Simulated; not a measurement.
A generator proposed this cell of ZrS2.

```
Zr S
1.0
     2.05103    1.18416    4.21594
    -2.05103    1.18416    4.21594
     0.00000   -2.36832    4.21594
Zr S
1 2
Direct
  0.50000 0.50000 0.50000
  0.69360 0.69360 0.69360
  0.30640 0.30640 0.30640
```

Level of theory: DFT PBE, scalar-relativistic, plane waves, PAW. Settings: cutoff 420 eV, Γ-centred mesh 6×6×6 on the computed 3-atom cell, Gaussian smearing of 0.10 eV; no spin polarisation.

The zero of energy is the elements' standard structures at the same level; no fitted shifts are applied.

Task: What does a single point on this coarse mesh give?

Result: The pressure is 2.0 GPa (the mean over three directions, positive in compression), the largest force is 5.12 eV/Å, and the energy is −0.15 eV/atom against the elements. The shortest distance is 2.45 Å.

Task: How much does it gain on relaxing, and where does it end?

Result: Relaxing gains about 1.1 eV/atom (the start's value is from the coarse mesh, so the gain is rough) in 15 ionic steps and ends at −1.29 eV/atom on the finer mesh. The symmetry stays R-3m (No. 166). The volume per atom stays near 20.4 Å³. The shortest distance goes from 2.45 Å (Zr–S) to 2.69 Å (Zr–S). The ratio c/a of the conventional cell changes by a factor of 0.86. Conventional cell: a = 4.312 Å, c = 11.410 Å. Zr has 8 S at 2.69–2.79 Å; around S lie 4 Zr at 2.69–2.79 Å and 6 S at 3.06–3.21 Å.

The last run used a 12×12×12 mesh for its 3-atom cell and Gaussian smearing of 0.10 eV. The reference form of S is held partly by dispersion forces, which this level lacks. The relaxation can't lower the symmetry of the start. A structure relaxed within its symmetry needn't be a true minimum. Another cell of ZrS2 relaxed alike, in P-3m1 (a cell as deposited in COD), lies 281 meV/atom lower, so this cell isn't the stable form at this level.

Wall time of the runs with 3 atoms in the input, where recorded: PBE single point (2 runs), 2.5 to 6.8 s each; PBE cell relaxation (3 runs), 15 to 40 s each. They ran on one thread of Intel Xeon at 2.7 GHz. Launch command: `dft run input.yaml --threads 1 --pin off --max-ram 2560MiB --backend cpu --events-out ev --progress --plain --runs-dir out`. This isn't a like-for-like benchmark. The hosts were shared with other jobs. The program was a development build.
